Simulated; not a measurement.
The system is SnTe.

```
CELL_PARAMETERS angstrom
0.00000 3.61115 3.61115
3.61115 0.00000 3.61115
3.61115 3.61115 0.00000
ATOMIC_POSITIONS crystal
Te 0.25000 0.25000 0.25000
Sn 0.00000 0.00000 0.00000
```

Measurements of this composition are mostly on another form, of space group No. 225.

Base run:

| Quantity | Value |
| --- | --- |
| Program | unnamed code |
| Functional | r2SCAN |
| Potentials or basis | all-electron LAPW, scalar-relativistic |
| Cutoff | 189 eV (chosen from the basis error) |
| Basis error allowed | 0.001 eV/atom |
| k mesh | 7 × 7 × 7 |
| Occupations | fermi-dirac, width 0.05 eV |
| Spin | no spin polarisation |

Its results: pressure -0.6 GPa.

**Question.** The run is repeated on the same cell with these changes: functional from r2SCAN to LDA. What comes out?

**Answer.** Pressure -2.2 GPa.

Run times: of two timed runs behind this (inputs of 2 atoms), the shorter needed 18 s of wall time and the longer 24 s, on one thread of Intel Xeon Platinum 8375C (Ice Lake). The hosts were shared, and the program was a development build.
